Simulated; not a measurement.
**SiC with Si replacing C, one structure, two calculations**

Cell: a supercell of SiC (wurtzite type, P6_3mc) built from a COD entry, with the ions relaxed around the defect (PBE).

Space group P3m1 (No. 156); a = 6.1520, c = 10.0960 Å, γ = 120.00°.

```
site  Wyckoff  site symmetry       x       y       z
 Si1       1a            3m.  0.0000  0.0000  0.9714
 Si2       1a            3m.  0.0000  0.0000  0.5011
 Si3       3d            .m.  0.0023  0.5011  0.0021
 Si4       3d            .m.  0.9972  0.4986  0.5063
 Si9       3d            .m.  0.1823  0.8177  0.2628
Si10       3d            .m.  0.1686  0.8314  0.7483
Si15       1c            3m.  0.6667  0.3333  0.2523
Si16       1c            3m.  0.6667  0.3333  0.7556
Si17       1a            3m.  0.0000  0.0000  0.1837
 C18       1a            3m.  0.0000  0.0000  0.6896
 C19       3d            .m.  0.0001  0.5000  0.1904
 C20       3d            .m.  0.9961  0.4981  0.6906
 C25       3d            .m.  0.1696  0.8304  0.4476
 C26       3d            .m.  0.1706  0.8294  0.9328
 C31       1c            3m.  0.6667  0.3333  0.4401
 C32       1c            3m.  0.6667  0.3333  0.9433
```

One atom of each set is listed.

First run. Computed with an electronic-structure code: DFT, PBE, plane waves and PAW, scalar-relativistic, 420 eV cutoff, Γ-centred 4×4×2 k-points, Fermi–Dirac smearing 0.01 eV.

| site | V_zz (10²¹ V/m²) | η |
| --- | --- | --- |
| Si1 | -0.53 | 0.00 |
| Si2 | 0.89 | 0.00 |
| Si3 | -0.36 | 0.68 |
| Si4 | -0.26 | 0.32 |
| Si9 | -2.82 | 0.22 |
| Si10 | 0.67 | 0.42 |
| Si15 | 0.27 | 0.00 |
| Si16 | 0.13 | 0.00 |
| Si17 | 1.02 | 0.00 |
| C18 | 0.15 | 0.00 |
| C19 | -1.30 | 0.55 |
| C20 | 0.16 | 0.68 |
| C25 | 0.46 | 0.68 |
| C26 | 0.54 | 0.98 |

Second run. The same atoms and settings, except that the functional is r2SCAN and the cutoff is 500 eV.

(1) Given the first result, estimate the second.

## Answers

(1) 

```
site   V_zz     η  change of V_zz
 Si1  -0.56  0.00           -0.03
 Si2   0.93  0.00           +0.04
 Si3  -0.37  0.77           -0.01
 Si4  -0.22  0.42           +0.04
 Si9  -2.91  0.21           -0.09
Si10   0.66  0.47           -0.01
Si15   0.32  0.00           +0.05
Si16   0.15  0.00           +0.02
Si17   0.90  0.00           -0.12
 C18   0.14  0.00           -0.01
 C19  -1.33  0.57           -0.03
 C20   0.16  0.73            0.00
 C25   0.46  0.71            0.00
 C26   0.56  0.98           +0.02
```

The largest change of V_zz is on Si17, from 1.02 to 0.90. In per cent, |V_zz| changes by -11 to +5 on Si, +2 to +5 on C (all sites that start above 0.5). The table leaves out 2 of the 16 sites, with |V_zz| up to 0.21; their tensors move by 0.01 at most along any direction. The statements above cover all sites.

The defect repeats with the cell of 32 atoms, so it feels its images: sites between two images don't show the values beside a lone defect, and zeros or small values of η there can come from the images' arrangement. C and Si carry a gradient in the pure host already, so the values there aren't the defect's effect alone. The relaxation keeps the site symmetry 3m of the start, so the antisite atom can move only along its axis; a start off the site could end lower.
For the first run: The cell keeps the host's lattice, where the PBE pressure is 14 GPa.
For the second run: The cell keeps the host's lattice, where the r2SCAN pressure is 11 GPa.

Of two timed runs behind this (inputs of 32 atoms), the shorter took 81 s of wall time and the longer 92 s, on one thread of Arm Neoverse V1. Launch command: `dft run input.yaml --threads 1 --pin off --max-ram 3072MiB --backend cpu --events-out ev --progress --plain --runs-dir out`. The machines were shared, so the times are rough. The program was a development build.
